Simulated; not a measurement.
ScS: the change of pressure with volume per atom

All results are calculated. Periodic Kohn-Sham DFT of a crystal at fixed atoms; pressure and stress are positive in compression; the energy is the free energy less that of spherical unpolarised free atoms; site moments are those in the method's own spheres, positive along +z.

Cell of the first row (space group Fm-3m, No. 225):
```
CELL_PARAMETERS angstrom
0.00000 2.53030 2.53030
2.53030 0.00000 2.53030
2.53030 2.53030 0.00000
ATOMIC_POSITIONS crystal
Sc 0.50000 0.50000 0.50000
S 0.00000 0.00000 0.00000
```

Settings of every row: method frozen-core PAW; functional LDA; relativity scalar; k mesh 10x10x10; filling fermi-dirac; smearing width 0.02 eV; wave cutoff 420 eV; paw set soft_2.

Atom start moment: 0 on all atoms.

Limits: PAW files made with PBE.

```
row  volume per atom (Å³)  pressure (GPa)
  1                16.199           2.727
  2                16.544               ?
  3                16.889          -2.247
  4                17.061          -3.329
  5                17.233          -4.354
  6                17.406          -5.324
  7                17.578          -6.243
  8                17.923          -7.934
  9                18.267          -9.448
```

Question: what pressure should row 2 give?

Worked fit of pressure. Take u = (V_r/V)^(2/3) − 1 with V_r = 17.319 Å³ an atom, which is twice the finite (Eulerian) strain; such expansions in the strain, on which the Birch-Murnaghan equation of state is built, carry the rest volume and the bulk modulus. The shown rows have u = 0.04558, 0.0169, 0.01006, 0.00332, -0.00333, -0.00985, -0.02259, -0.0349. Least squares give pressure = −4.8424 + 146.264 × u + 420.74 × u² + 303 × u³ GPa; a parabola predicts inner rows, each left out in turn, worse (root mean square 0.0047 against 0.0022 GPa). The rows lie off it by 0.000, 0.002, -0.001, -0.002, 0.001, 0.000, 0.001, -0.001. The pressure vanishes at u = 0.0304, or V = 16.56 Å³ an atom, and there the bulk modulus at fixed shape and fractions is B = −V dP/dV = (2/3)(1 + u) dP/du = 119 GPa. The withheld row has u = 0.03099, so the fit gives −4.8424 + 146.264 × (0.03099) + 420.74 × (0.03099)² + 303 × (0.03099)³ = 0.103 GPa.

The calculation gave 0.105 GPa. The fit lies 0.002 GPa (1.9 % of the value, 0.016 % of the column's range) below it; its largest miss of a shown row is 0.002 GPa.

Time and hardware: 9 timed runs behind this (inputs of 2 atoms) needed 2.4 to 11 s of wall time each (median 2.8 s), on one thread of Arm Neoverse V2. Launch command: `dft run input.yaml --threads 1 --pin off --max-ram 3072MiB --backend cpu --events-out ev --progress --plain --runs-dir out`. The hosts were shared with other jobs. The program was a development build.
